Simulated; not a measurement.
# YP: how the settings move a single-point run

How sensitive is a single-point run of YP to its settings? A reference run comes first, then five runs with altered input.

Program: an electronic-structure code. Level of theory: reference: DFT, PBEsol, plane waves, PAW. These are calculated values, not measurements.

9 further runs of the same task are left out: 2 for a known fault of the program, 7 that didn't finish.

## Step 1: Starting point

Symmetry: Fm-3m, No. 225, cubic system. Conventional cell: a = 5.684 Å, b = 5.684 Å, c = 5.684 Å, α = 90.00°, β = 90.00°, γ = 90.00°. Around Y (site symmetry m-3m) lie 6 P at 2.84 Å. P (site symmetry m-3m) has 6 Y at 2.84 Å as nearest neighbours.

Structure file:

```cif
data_structure
_symmetry_space_group_name_H-M 'P 1'
_symmetry_Int_Tables_number 1
_cell_length_a 4.0192
_cell_length_b 4.0192
_cell_length_c 4.0192
_cell_angle_alpha 60.000
_cell_angle_beta 60.000
_cell_angle_gamma 60.000
_cell_volume 45.91
loop_
_atom_site_label
_atom_site_type_symbol
_atom_site_fract_x
_atom_site_fract_y
_atom_site_fract_z
_atom_site_occupancy
Y1 Y 0.50000 0.50000 0.50000 1
P1 P 0.00000 0.00000 0.00000 1
```

## Step 2: The reference run

Contents of input.yaml:

```yaml
crystal:
  lattice:
    - [0.0, 2.8419961692, 2.8419961692]
    - [2.8419961692, 0.0, 2.8419961692]
    - [2.8419961692, 2.8419961692, 0.0]
  atoms:
    - { symbol: "Y", position: [0.5, 0.5, 0.5] }
    - { symbol: P, position: [0.0, 0.0, 0.0] }
kpoints:
  mp_grid: { grid: [6, 6, 6] }
hamiltonian:
  xc: pbesol
scf:
  occupations: { method: fermi_dirac, width: 0.02 }
  n_extra_bands: 4
output:
  forces: true
  stress: true
  eigenvalues: true
  write_density: true
  write_potential: true
  elf: true
  volumetric_format: npy
```

Started as:

```sh
$ dft run input.yaml --threads 4 --pin off --max-ram 3686MiB --backend cpu --events-out ev --progress --plain --runs-dir out
```

What it wrote, cut to the lines that bear on the results:

```text
Warning: RAYON_NUM_THREADS=4 ignored (pool sized by the plan → 4); use --threads N
scf.n_extra_bands = 4 over 8 filled bands (N_el = 16.0): the run solves 12 bands
[...]
Pseudopotentials: kind: paw
Pseudopotential: Y, paw, valence charge 11, recommended cutoff 420 eV (normal), Y.paw
Pseudopotential: P, paw, valence charge 5, recommended cutoff 420 eV (normal), P.paw
Functional definition: PBEsol
[...]
Crystal: 2 atoms, lattice volume = 45.909 Å³
Basis set: ecut = 420 eV, 893 PW (Γ), exchange–correlation on 54×54×54 points (8 copies of the dense FFT grid, shifted against one another)
Bands: 12, of which v1, the nominal top of the filled ones, is band 8 counted from 1 (7 counted from 0)
Symmetry: 48 space group operations
Space group: Fm-3m (ITA 225), of the structure as read, at distance tolerance 3.6e-5 Å
k-points: 16 of 216
[...]
SCF iter   1: F=—  HF=-4538.461299 eV  |F-HF|=—  |Δ(HF+E_count)|=         —  Δρ=3.13e-3  dr2=7.13e-3  ethr=1.77e-3  ⟨swp⟩=6.4  Hψ=1193  notcnv=0
[...]
SCF iter   6: F=-4538.457857 eV  HF=-4538.457857 eV  |F-HF|=2.87e-10  |Δ(HF+E_count)|=   1.87e-8  Δρ=1.80e-6  dr2=6.75e-10  ethr=3.21e-10  ⟨swp⟩=6.8  Hψ=1336  notcnv=0
[...]
SCF converged after 6 iterations
Free energy (F): -4538.457857 eV
[...]
E sigma→0 (E₀):  -4538.457808 eV
Entropy (-TS):   -0.000098 eV (-0.049 meV/atom)
Fermi energy:    9.011334 eV
[...]
--- Forces (eV/Å), atoms counted from 1 ---
  atom   1  Y      0.00000000     0.00000000     0.00000000
  atom   2  P     -0.00000000     0.00000000    -0.00000000
[...]
--- Stress (GPa, compression-positive) ---
       -3.433409       0.000000       0.000000
        0.000000      -3.433409      -0.000000
        0.000000       0.000000      -3.433409
  P = ⅓ Tr σ = -3.4334 GPa (-34.334 kbar)
--- Band table (eV; the first three rows and the last of 16) ---
  k-point 0: bands = ["-32.7656", "-12.7194", "-12.7194", "-12.7194", "-1.0974", "9.6389", "9.6389", "9.6389", "10.6877", "10.6877", "10.6877", "11.4168"]
[...]
```

It took 0.4 s on 4 threads of an Arm CPU, shared host; peak memory 0.29 GiB.

## Step 3: Changed: ecutwfc 350

input.yaml, as its differences from that of step 2:

```diff
@@ -19,5 +19,3 @@
   eigenvalues: true
-  write_density: true
-  write_potential: true
-  elf: true
-  volumetric_format: npy
+basis:
+  ecutwfc: 350
```

Started as:

```sh
$ dft run input.yaml --threads 4 --pin off --max-ram 3686MiB --backend cpu --events-out ev --progress --plain --runs-dir out
```

What it wrote, cut to the lines that bear on the results:

```text
Warning: basis.ecutwfc = 350 eV is below the records' recommended 420 eV, and the density's cutoff is lower with it unless basis.ecutrho_ratio is high enough to keep the records' density cutoff: compare with a run at a higher cutoff
Warning: RAYON_NUM_THREADS=4 ignored (pool sized by the plan → 4); use --threads N
scf.n_extra_bands = 4 over 8 filled bands (N_el = 16.0): the run solves 12 bands
[...]
[... 4 set-up lines as earlier in the session ...]
[...]
Crystal: 2 atoms, lattice volume = 45.909 Å³
Basis set: ecut = 350 eV, 701 PW (Γ), exchange–correlation on 50×50×50 points (8 copies of the dense FFT grid, shifted against one another)
Bands: 12, of which v1, the nominal top of the filled ones, is band 8 counted from 1 (7 counted from 0)
[... 2 set-up lines as earlier in the session ...]
k-points: 16 of 216
[...]
SCF iter   1: F=—  HF=-4538.455303 eV  |F-HF|=—  |Δ(HF+E_count)|=         —  Δρ=3.14e-3  dr2=7.35e-3  ethr=1.77e-3  ⟨swp⟩=6.9  Hψ=1188  notcnv=0
[...]
SCF iter   6: F=-4538.451827 eV  HF=-4538.451827 eV  |F-HF|=2.27e-9  |Δ(HF+E_count)|=   2.03e-8  Δρ=1.82e-6  dr2=2.69e-9  ethr=3.85e-10  ⟨swp⟩=4.2  Hψ=968  notcnv=0
[...]
SCF converged after 6 iterations
Free energy (F): -4538.451827 eV
[...]
E sigma→0 (E₀):  -4538.451779 eV
Entropy (-TS):   -0.000097 eV (-0.048 meV/atom)
Fermi energy:    9.011641 eV
[...]
--- Forces (eV/Å), atoms counted from 1 ---
  atom   1  Y      0.00000000    -0.00000000     0.00000000
  atom   2  P     -0.00000000     0.00000000     0.00000000
[...]
--- Stress (GPa, compression-positive) ---
       -3.439137      -0.000000       0.000000
        0.000000      -3.439137       0.000000
        0.000000       0.000000      -3.439137
  P = ⅓ Tr σ = -3.4391 GPa (-34.391 kbar)
--- Band table (eV; the first three rows and the last of 16) ---
  k-point 0: bands = ["-32.7660", "-12.7194", "-12.7194", "-12.7194", "-1.0967", "9.6388", "9.6388", "9.6388", "10.6881", "10.6881", "10.6881", "11.4175"]
[...]
```

It took 0.32 s on 4 threads of an Arm CPU, shared host; peak memory 0.28 GiB.

Changing the cutoff moves the energy by +3.0 meV/atom. The lower cutoff gives the higher energy: the smaller basis describes the state less well. The log warns that the cutoff is under what these potentials recommend, so the shift is basis error.

## Step 4: Variant: ecutwfc 900

input.yaml, as its differences from that of step 2:

```diff
@@ -19,5 +19,3 @@
   eigenvalues: true
-  write_density: true
-  write_potential: true
-  elf: true
-  volumetric_format: npy
+basis:
+  ecutwfc: 900
```

Started as:

```sh
$ dft run input.yaml --threads 4 --pin off --max-ram 3686MiB --backend cpu --events-out ev --progress --plain --runs-dir out
```

What it wrote, cut to the lines that bear on the results:

```text
Warning: RAYON_NUM_THREADS=4 ignored (pool sized by the plan → 4); use --threads N
scf.n_extra_bands = 4 over 8 filled bands (N_el = 16.0): the run solves 12 bands
[...]
[... 4 set-up lines as earlier in the session ...]
[...]
Crystal: 2 atoms, lattice volume = 45.909 Å³
Basis set: ecut = 900 eV, 2741 PW (Γ), exchange–correlation on 80×80×80 points (8 copies of the dense FFT grid, shifted against one another)
Bands: 12, of which v1, the nominal top of the filled ones, is band 8 counted from 1 (7 counted from 0)
[... 2 set-up lines as earlier in the session ...]
k-points: 16 of 216
[...]
SCF iter   1: F=—  HF=-4538.461306 eV  |F-HF|=—  |Δ(HF+E_count)|=         —  Δρ=3.28e-3  dr2=8.04e-3  ethr=1.77e-3  ⟨swp⟩=6.3  Hψ=1211  notcnv=0
[...]
SCF iter   6: F=-4538.458696 eV  HF=-4538.458696 eV  |F-HF|=8.19e-12  |Δ(HF+E_count)|=   1.65e-8  Δρ=6.28e-7  dr2=9.68e-11  ethr=9.30e-11  ⟨swp⟩=3.5  Hψ=965  notcnv=0
[...]
SCF converged after 6 iterations
Free energy (F): -4538.458696 eV
[...]
E sigma→0 (E₀):  -4538.458647 eV
Entropy (-TS):   -0.000097 eV (-0.049 meV/atom)
Fermi energy:    9.011249 eV
[...]
--- Forces (eV/Å), atoms counted from 1 ---
  atom   1  Y      0.00000000    -0.00000000    -0.00000000
  atom   2  P     -0.00000000     0.00000000    -0.00000000
[...]
--- Stress (GPa, compression-positive) ---
       -3.434443       0.000000      -0.000000
       -0.000000      -3.434443       0.000000
       -0.000000      -0.000000      -3.434443
  P = ⅓ Tr σ = -3.4344 GPa (-34.344 kbar)
--- Band table (eV; the first three rows and the last of 16) ---
  k-point 0: bands = ["-32.7657", "-12.7194", "-12.7194", "-12.7194", "-1.0977", "9.6388", "9.6388", "9.6388", "10.6877", "10.6877", "10.6877", "11.4168"]
[...]
```

It took 0.58 s on 4 threads of an Arm CPU, shared host; peak memory 0.37 GiB.

Changing the cutoff hardly moves the energy: -0.4 meV/atom.

## Step 5: Changed: mixing.ndim 1

input.yaml, as its differences from that of step 2:

```diff
@@ -15,2 +15,4 @@
   n_extra_bands: 4
+  mixing: { ndim: 1 }
+  max_iter: 75
 output:
@@ -19,5 +21 @@
   eigenvalues: true
-  write_density: true
-  write_potential: true
-  elf: true
-  volumetric_format: npy
```

Started as:

```sh
$ dft run input.yaml --threads 4 --pin off --max-ram 3686MiB --backend cpu --events-out ev --progress --plain --runs-dir out
```

What it wrote, cut to the lines that bear on the results:

```text
Warning: RAYON_NUM_THREADS=4 ignored (pool sized by the plan → 4); use --threads N
scf.n_extra_bands = 4 over 8 filled bands (N_el = 16.0): the run solves 12 bands
[...]
[... 4 set-up lines as earlier in the session ...]
[...]
Crystal: 2 atoms, lattice volume = 45.909 Å³
Basis set: ecut = 420 eV, 893 PW (Γ), exchange–correlation on 54×54×54 points (8 copies of the dense FFT grid, shifted against one another)
Bands: 12, of which v1, the nominal top of the filled ones, is band 8 counted from 1 (7 counted from 0)
[... 2 set-up lines as earlier in the session ...]
k-points: 16 of 216
[...]
SCF iter   1: F=—  HF=-4538.461299 eV  |F-HF|=—  |Δ(HF+E_count)|=         —  Δρ=3.13e-3  dr2=7.13e-3  ethr=1.77e-3  ⟨swp⟩=6.4  Hψ=1193  notcnv=0
[...]
SCF iter  15: F=-4538.457857 eV  HF=-4538.457857 eV  |F-HF|=2.86e-10  |Δ(HF+E_count)|=  5.37e-10  Δρ=2.23e-6  dr2=2.49e-9  ethr=3.63e-11  ⟨swp⟩=3.2  Hψ=777  notcnv=0
[...]
SCF converged after 15 iterations
Free energy (F): -4538.457857 eV
[...]
E sigma→0 (E₀):  -4538.457808 eV
Entropy (-TS):   -0.000098 eV (-0.049 meV/atom)
Fermi energy:    9.011343 eV
[...]
--- Forces (eV/Å), atoms counted from 1 ---
  atom   1  Y      0.00000000    -0.00000000    -0.00000000
  atom   2  P     -0.00000000     0.00000000    -0.00000000
[...]
--- Stress (GPa, compression-positive) ---
       -3.433440       0.000000      -0.000000
       -0.000000      -3.433440       0.000000
        0.000000      -0.000000      -3.433440
  P = ⅓ Tr σ = -3.4334 GPa (-34.334 kbar)
--- Band table (eV; the first three rows and the last of 16) ---
  k-point 0: bands = ["-32.7656", "-12.7194", "-12.7194", "-12.7194", "-1.0974", "9.6389", "9.6389", "9.6389", "10.6878", "10.6878", "10.6878", "11.4168"]
[...]
```

Run time: 0.43 s. Hardware: 4 threads of an Arm CPU, shared host; peak memory 0.29 GiB.

The changed mixing doesn't alter the result here (within 0.5 meV/atom).

## Step 6: Variant: xc_grid 3

input.yaml, as its differences from that of step 2:

```diff
@@ -19,5 +19,3 @@
   eigenvalues: true
-  write_density: true
-  write_potential: true
-  elf: true
-  volumetric_format: npy
+basis:
+  xc_grid: 3
```

Started as:

```sh
$ dft run input.yaml --threads 4 --pin off --max-ram 3686MiB --backend cpu --events-out ev --progress --plain --runs-dir out
```

What it wrote, cut to the lines that bear on the results:

```text
Warning: RAYON_NUM_THREADS=4 ignored (pool sized by the plan → 4); use --threads N
scf.n_extra_bands = 4 over 8 filled bands (N_el = 16.0): the run solves 12 bands
[...]
[... 4 set-up lines as earlier in the session ...]
[...]
Crystal: 2 atoms, lattice volume = 45.909 Å³
Basis set: ecut = 420 eV, 893 PW (Γ), exchange–correlation on 81×81×81 points (27 copies of the dense FFT grid, shifted against one another)
Bands: 12, of which v1, the nominal top of the filled ones, is band 8 counted from 1 (7 counted from 0)
[... 2 set-up lines as earlier in the session ...]
k-points: 16 of 216
[...]
SCF iter   1: F=—  HF=-4538.461300 eV  |F-HF|=—  |Δ(HF+E_count)|=         —  Δρ=3.13e-3  dr2=7.13e-3  ethr=1.77e-3  ⟨swp⟩=6.4  Hψ=1193  notcnv=0
[...]
SCF iter   6: F=-4538.457857 eV  HF=-4538.457857 eV  |F-HF|=2.81e-10  |Δ(HF+E_count)|=   1.82e-8  Δρ=1.81e-6  dr2=6.55e-10  ethr=3.22e-10  ⟨swp⟩=3.5  Hψ=960  notcnv=0
[...]
SCF converged after 6 iterations
Free energy (F): -4538.457857 eV
[...]
E sigma→0 (E₀):  -4538.457808 eV
Entropy (-TS):   -0.000098 eV (-0.049 meV/atom)
Fermi energy:    9.011333 eV
[...]
--- Forces (eV/Å), atoms counted from 1 ---
  atom   1  Y      0.00000000    -0.00000000     0.00000000
  atom   2  P     -0.00000000     0.00000000     0.00000000
[...]
--- Stress (GPa, compression-positive) ---
       -3.433409       0.000000      -0.000000
       -0.000000      -3.433409       0.000000
       -0.000000       0.000000      -3.433409
  P = ⅓ Tr σ = -3.4334 GPa (-34.334 kbar)
--- Band table (eV; the first three rows and the last of 16) ---
  k-point 0: bands = ["-32.7656", "-12.7194", "-12.7194", "-12.7194", "-1.0975", "9.6389", "9.6389", "9.6389", "10.6877", "10.6877", "10.6877", "11.4168"]
[...]
```

Wall time 0.4 s (4 threads of an Arm CPU, shared host); peak memory 0.3 GiB.

The changed input (numerical grids) leaves the energy the same to the digits printed.

## Step 7: Changed: dr2_threshold 1.0e-12

input.yaml, as its differences from that of step 2:

```diff
@@ -15,2 +15,4 @@
   n_extra_bands: 4
+  convergence: { dr2_threshold: 1.0e-12 }
+  max_iter: 59
 output:
@@ -19,5 +21 @@
   eigenvalues: true
-  write_density: true
-  write_potential: true
-  elf: true
-  volumetric_format: npy
```

Started as:

```sh
$ dft run input.yaml --threads 4 --pin off --max-ram 3686MiB --backend cpu --events-out ev --progress --plain --runs-dir out
```

What it wrote, cut to the lines that bear on the results:

```text
Warning: RAYON_NUM_THREADS=4 ignored (pool sized by the plan → 4); use --threads N
scf.n_extra_bands = 4 over 8 filled bands (N_el = 16.0): the run solves 12 bands
[...]
[... 4 set-up lines as earlier in the session ...]
[...]
Crystal: 2 atoms, lattice volume = 45.909 Å³
Basis set: ecut = 420 eV, 893 PW (Γ), exchange–correlation on 54×54×54 points (8 copies of the dense FFT grid, shifted against one another)
Bands: 12, of which v1, the nominal top of the filled ones, is band 8 counted from 1 (7 counted from 0)
[... 2 set-up lines as earlier in the session ...]
k-points: 16 of 216
[...]
SCF iter   1: F=—  HF=-4538.461299 eV  |F-HF|=—  |Δ(HF+E_count)|=         —  Δρ=3.13e-3  dr2=7.13e-3  ethr=1.77e-3  ⟨swp⟩=6.4  Hψ=1193  notcnv=0
[...]
SCF iter   8: F=-4538.457857 eV  HF=-4538.457857 eV  |F-HF|=0.00e0  |Δ(HF+E_count)|=  9.09e-13  Δρ=1.03e-8  dr2=7.18e-14  ethr=1.00e-12  ⟨swp⟩=6.1  Hψ=991  notcnv=0
[...]
SCF converged after 8 iterations
Free energy (F): -4538.457857 eV
[...]
E sigma→0 (E₀):  -4538.457808 eV
Entropy (-TS):   -0.000098 eV (-0.049 meV/atom)
Fermi energy:    9.011325 eV
[...]
--- Forces (eV/Å), atoms counted from 1 ---
  atom   1  Y      0.00000000    -0.00000000     0.00000000
  atom   2  P     -0.00000000     0.00000000    -0.00000000
[...]
--- Stress (GPa, compression-positive) ---
       -3.433443       0.000000       0.000000
        0.000000      -3.433443       0.000000
        0.000000       0.000000      -3.433443
  P = ⅓ Tr σ = -3.4334 GPa (-34.334 kbar)
--- Band table (eV; the first three rows and the last of 16) ---
  k-point 0: bands = ["-32.7657", "-12.7194", "-12.7194", "-12.7194", "-1.0975", "9.6389", "9.6389", "9.6389", "10.6877", "10.6877", "10.6877", "11.4168"]
[...]
```

Wall time 0.36 s (4 threads of an Arm CPU, shared host); peak memory 0.29 GiB.

The changed convergence setting doesn't alter the result here (within 0.5 meV/atom).

## Step 8: Side by side

| run | ending | energy change | pressure (GPa) | gap (eV) | force (eV/Å) | cycles | time |
| --- | --- | --- | --- | --- | --- | --- | --- |
| reference | converged | 0 | -3.4 | 0.00 | 0.00 | 6 | 0.4 s |
| 1: ecutwfc 350 | converged | +3.0 meV/atom | -3.4 | 0.00 | 0.00 | 6 | 0.32 s |
| 2: ecutwfc 900 | converged | -0.4 meV/atom | -3.4 | 0.00 | 0.00 | 6 | 0.58 s |
| 3: mixing.ndim 1 | converged | 0.0 meV/atom | -3.4 | 0.00 | 0.00 | 15 | 0.43 s |
| 4: xc_grid 3 | converged | 0.0 meV/atom | -3.4 | 0.00 | 0.00 | 6 | 0.4 s |
| 5: dr2_threshold 1.0e-12 | converged | 0.0 meV/atom | -3.4 | 0.00 | 0.00 | 8 | 0.36 s |

Times don't compare one to one where runs were asked for different outputs or read a saved state (see the inputs); cycles may leave out searches for a lower state.

Residual by cycle in the longest SCF loop of each run; runs are numbered as in the table. The quantity is the density residual dr2, in eV.

| cycle | reference | run 1 | run 2 | run 3 | run 4 | run 5 |
| --- | --- | --- | --- | --- | --- | --- |
| 1 | 0.00713 | 0.00735 | 0.00804 | 0.00713 | 0.00713 | 0.00713 |
| 2 | 6.0e-4 | 6.8e-4 | 8.9e-4 | 0.00114 | 6.0e-4 | 6.0e-4 |
| 4 | 4.9e-6 | 4.1e-6 | 3.8e-6 | 6.8e-5 | 4.9e-6 | 4.9e-6 |
| 5 | 5.1e-8 | 6.2e-8 | 1.5e-8 | 2.3e-5 | 5.1e-8 | 5.1e-8 |
| 6 | 6.8e-10 | 2.7e-9 | 9.7e-11 | 8.3e-6 | 6.6e-10 | 6.5e-10 |
| 7 | - | - | - | 3.1e-6 | - | 6.2e-12 |
| 9 | - | - | - | 4.8e-7 | - | - |
| 10 | - | - | - | 1.9e-7 | - | - |
| 11 | - | - | - | 7.8e-8 | - | - |
| 12 | - | - | - | 3.3e-8 | - | - |
| 14 | - | - | - | 5.8e-9 | - | - |
| 15 | - | - | - | 2.5e-9 | - | - |

What this shows: Of the converged runs whose energies compare with the reference's, «ecutwfc 350» moves the energy most (+3.0 meV/atom). Run 1 ran under the cutoff that the potentials recommend, as the log warns, so basis error is mixed into its values.
